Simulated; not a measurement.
# NbRu: the effect of functional

Crystal: NbRu.

```
CELL_PARAMETERS angstrom
2.95945 0.00000 0.00000
0.00000 2.95945 0.00000
0.00000 0.00000 3.33432
ATOMIC_POSITIONS crystal
Ru 0.50000 0.50000 0.50000
Nb 0.00000 0.00000 0.00000
```

The cell isn't the ideal one: volume scaled by 0.96.

Alike in all runs:

| Quantity | Value |
| --- | --- |
| Program | unnamed code |
| Task | single point |
| Potentials or basis | all-electron LAPW, scalar-relativistic |
| Basis error allowed | 0.001 eV/atom |
| k mesh | 9 × 9 × 8 |
| Occupations | fermi-dirac, width 0.05 eV |
| Spin | no spin polarisation |

Q: One run gave: pressure 16.7 GPa. Which functional did it use?
A. LDA
B. PBEsol
C. r2SCAN

A: B.

```csv
functional,cutoff,pressure (GPa)
LDA,263 eV (chosen from the basis error),11.4
PBEsol,264 eV (chosen from the basis error),16.7
r2SCAN,264 eV (chosen from the basis error),22.5
```

Wall-clock times with 2 atoms in the input: PBEsol single point, 28 s; LDA single point, 29 s; r2SCAN single point, 34 s. They ran on one thread of Arm Neoverse V1. Each time covers all that its run computed. The hosts were shared, and the program was a development build.
